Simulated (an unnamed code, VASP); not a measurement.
# Rb24Pt12F71 (V_F hop (2.7 A)): VASP beside the unnamed code, part 2 of 2

Wanted: the spread between two codes on one cell, functional and k mesh. The unnamed-code run is a path of several images between two structures; VASP solves one of them, and the two are compared there.

VASP 6.6.1 and the unnamed code.

So far: The structure; the unnamed code: path of images, PBEsol.

## Step 3: VASP: single point, PBEsol

Level of this step: PBEsol; plane waves and PAW (Rb_sv, Pt, F) (VASP).

The same cell, functional, mesh and smearing now go to VASP, with its own data sets.

Lines of VASP's logs that name or quote its potential files are left out.

The input, INCAR:

```
SYSTEM = Rb24Pt12F71
PREC = Accurate
ENCUT = 520
EDIFF = 1E-06
NELM = 120
ISMEAR = -1
SIGMA = 0.01
LREAL = Auto
ALGO = Normal
GGA = PS
NELECT = 832
NBANDS = 496
LASPH = .TRUE.
LORBIT = 11
LWAVE = .FALSE.
LCHARG = .FALSE.
ISIF = 2
ISYM = 0
GGA_COMPAT = .FALSE.
EFERMI = MIDGAP
NCORE = 2
```

The input, POSCAR:

```
Rb24Pt12F71
1.0
   11.8959108881     -0.0000000580      0.0000000000
   -5.9479553939     10.3021610592      0.0000000000
    0.0000000000      0.0000000000     14.4276934238
Rb Pt F
24 12 71
Direct
    0.1686279265      0.3338827640      0.2373634440
    0.3309696235      0.1615876523      0.0913254088
    0.1433659654      0.3272411477      0.5603457020
    0.3149750243      0.1364139048      0.4391973695
    0.1625345113      0.3302225611      0.9088086096
    0.3363311451      0.1670912549      0.7659525106
[... 3 atom lines left out ...]
    0.3257277233      0.6818736359      0.4333422410
[... 1 atom line left out ...]
    0.3363787806      0.6671191588      0.7597081999
[... 2 atom lines left out ...]
    0.6868521278      0.3214327577      0.5587719924
[... 1 atom line left out ...]
    0.6703546373      0.3312684610      0.9068105078
[... 3 atom lines left out ...]
    0.6753108116      0.8570777518      0.5645015985
[... 2 atom lines left out ...]
    0.8326276696      0.6658097276      0.7608144059
[... 2 atom lines left out ...]
    0.0040588900      0.0043001658      0.6700360006
[... 2 atom lines left out ...]
    0.0027304073      0.5014729405      0.6699033391
[... 2 atom lines left out ...]
    0.5022758793      0.0031041088      0.6693844065
    0.5006687394      0.4994826813      0.9989093891
    0.4874756324      0.4952297871      0.3714947249
    0.5150767958      0.5083428612      0.6257897735
[... 1 atom line left out ...]
    0.4169219449      0.3247257546      0.3157111720
[... 4 atom lines left out ...]
    0.4251555278      0.0866136745      0.5978590442
    0.1647683874      0.0868279970      0.5988544909
    0.0685018463      0.4170464798      0.4042748088
    0.0798725912      0.1587673688      0.4014614693
    0.3129496997      0.4471771497      0.4094752936
    0.4219693316      0.0793569446      0.9261133161
    0.4227447963      0.3428874781      0.9230931521
    0.1597617786      0.0799898201      0.9272502268
    0.0849040575      0.4237523545      0.7418030510
    0.0779912456      0.1613426537      0.7450258807
    0.3448103047      0.3758973479      0.6669671109
[... 6 atom lines left out ...]
    0.4364506455      0.6068486980      0.5811880495
    0.4195477466      0.8464667728      0.5941323223
    0.1606860665      0.5825000187      0.5956064319
[... 3 atom lines left out ...]
    0.4218978196      0.5779550514      0.9240541512
[... 2 atom lines left out ...]
    0.0832472641      0.9251076497      0.7435951600
[... 1 atom line left out ...]
    0.3436113884      0.9233136587      0.7423833239
[... 6 atom lines left out ...]
    0.9240209280      0.0820129921      0.5953684174
    0.9230261056      0.3423746759      0.5966909434
[... 1 atom line left out ...]
    0.5029473512      0.4242822456      0.4984351822
[... 5 atom lines left out ...]
    0.5871809406      0.4100024267      0.6818594429
    0.5845496860      0.1602264830      0.7439884315
    0.8444901952      0.4207851172      0.7432639220
[... 2 atom lines left out ...]
    0.6579202075      0.5359312484      0.3285943124
[... 5 atom lines left out ...]
    0.6894042459      0.6371087583      0.5892532334
[... 1 atom line left out ...]
    0.5645609092      0.6721510169      0.4162299422
[... 3 atom lines left out ...]
    0.6589061696      0.5781761714      0.9249994166
[... 1 atom line left out ...]
    0.5376928644      0.5922597207      0.7419862403
    0.8422263397      0.9197943028      0.7399091238
```

The input, KPOINTS:

```
Points of the shifted mesh
1
Reciprocal
 0.2500000000  0.2500000000  0.2500000000 1
```

The projector-augmented-wave data sets are Rb_sv, Pt and F (PBE family, release 64).

Run with:

```sh
$ mpirun -np 8 vasp_std
```

Numbers of over 12 decimals in the logs are rounded to 6 here.

Output:

```text
[banner, memory and clock lines left out]
running    8 mpi-ranks, on    1 nodes
[...]
|                                                                             |
|               ----> ADVICE to this user running VASP <----                  |
|                                                                             |
|     You enforced a specific xc type in the INCAR file but a different       |
|     [... a line on the potential file left out ...]
|     I HOPE YOU KNOW WHAT YOU ARE DOING!                                     |
|                                                                             |

 LDA part: xc-table for (Slater+PW92), standard interpolation
 POSCAR, INCAR and KPOINTS ok, starting setup
[...]
entering main loop
       N       E                     dE             d eps       ncg     rms          rms(c)
DAV:   1     0.646927802266E+04    0.64693E+04   -0.45131E+05   992   0.160E+03
DAV:   2    -0.124368367275E+02   -0.64817E+04   -0.62720E+04  1152   0.376E+02
DAV:   3    -0.538048362753E+03   -0.52561E+03   -0.52182E+03  1136   0.108E+02
DAV:   4    -0.563689092736E+03   -0.25641E+02   -0.25584E+02  1368   0.187E+01
DAV:   5    -0.564389274831E+03   -0.70018E+00   -0.69992E+00  1400   0.371E+00BRMIX: very serious problems
 the old and the new charge density differ
 old charge density:   833.00000 new  832.00000
    0.125E+02
DAV:   6    -0.481075230622E+03    0.83314E+02   -0.35157E+02  1120   0.366E+01    0.682E+01
DAV:   7    -0.478479487566E+03    0.25957E+01   -0.48315E+01  1088   0.148E+01    0.407E+01
DAV:   8    -0.476981365143E+03    0.14981E+01   -0.77270E+00  1168   0.652E+00    0.339E+00
DAV:   9    -0.476894617317E+03    0.86748E-01   -0.10929E+00  1128   0.171E+00    0.194E+00
[...]
DAV:  17    -0.476865580451E+03    0.69371E-05   -0.59540E-05  1208   0.237E-02    0.888E-03
DAV:  18    -0.476865581880E+03   -0.14288E-05   -0.18535E-05  1120   0.793E-03    0.987E-03
DAV:  19    -0.476865581477E+03    0.40286E-06   -0.17812E-06   712   0.236E-03
   1 F= -.47686558E+03 E0= -.47686558E+03  d E =0.000000E+00
```

From OUTCAR (step 3):

```text
  FREE ENERGIE OF THE ION-ELECTRON SYSTEM (eV)
  ---------------------------------------------------
  free  energy   TOTEN  =      -476.8655814773 eV

  energy  without entropy=     -476.8655814773  energy(sigma->0) =     -476.86558148
```

The cell is charged against a uniform background. The PAW data sets were made with PBE, which is usual practice but a small mismatch for other functionals.

## Step 4: Side by side

Known differences besides the potentials themselves: the cutoff is 420 eV in the unnamed code and 520 eV in VASP (PREC = Accurate, projectors in real space); the unnamed code makes its cores anew for this functional, VASP keeps those of its PBE data sets. Total energies have different zeros and are not compared.

Forces on 7 of the 107 atoms, those with the largest forces and the largest differences (eV/Å; atoms numbered as in POSCAR):

| atom | unnamed code x, y, z | VASP x, y, z |
| --- | --- | --- |
| Pt35 | 0.000, -0.016, 0.007 | 0.061, -0.078, 0.182 |
| Pt36 | -0.017, -0.005, 0.009 | 0.002, -0.089, -0.171 |
| F54 | -0.003, 0.006, -0.008 | -0.082, 0.076, -0.202 |
| F60 | -0.004, 0.007, -0.008 | -0.127, 0.085, -0.057 |
| F87 | 0.007, -0.005, 0.001 | 0.118, -0.084, 0.075 |
| F100 | -0.001, 0.011, 0.004 | -0.010, 0.159, 0.057 |
| F106 | 0.002, 0.003, 0.006 | -0.022, 0.104, 0.203 |

The forces differ by 70 meV/Å r.m.s., where the r.m.s. force is 0.004 eV/Å in the unnamed code and 0.071 eV/Å in VASP: the atoms lie near their places of rest in the unnamed code, so a percentage would say little (all taken over all components). The cell carries a charge of +1 e against a uniform background, so its pressure also hangs on how the neutralising background is counted, and in a defect's cell a gap may be the spacing between its levels.

## Step 5: Summary of results

| Item | Value |
| --- | --- |
| r.m.s. force difference (single point, PBEsol) | 70 meV/Å |

The r.m.s. force difference is 70 meV/Å (single point, PBEsol), beyond the 12 meV/Å picked in this series as the mark of a large difference. The data sets hold unlike numbers of valence electrons (928 in the unnamed code and 832 in VASP), so part of the differences may come from the potentials. What causes the difference of the single point, PBEsol pair stays open here. How closely two codes agree says nothing of how well the functional describes the real material.

[Lines on the potential files, build, host, timing and source positions are cut from VASP's logs without a mark.]

[Logs are printed without paths, hosts, clocks, repeated set-up lines and the standing remarks that a program may print on its own settings, such as how far it seeks lower states.]

[Hosts, paths, dates, database ids (printed as entryN), source tags and the programs' standing remarks are cut or masked in the printed files.]

[VASP runs that did not converge can be left out without a line of their own.]
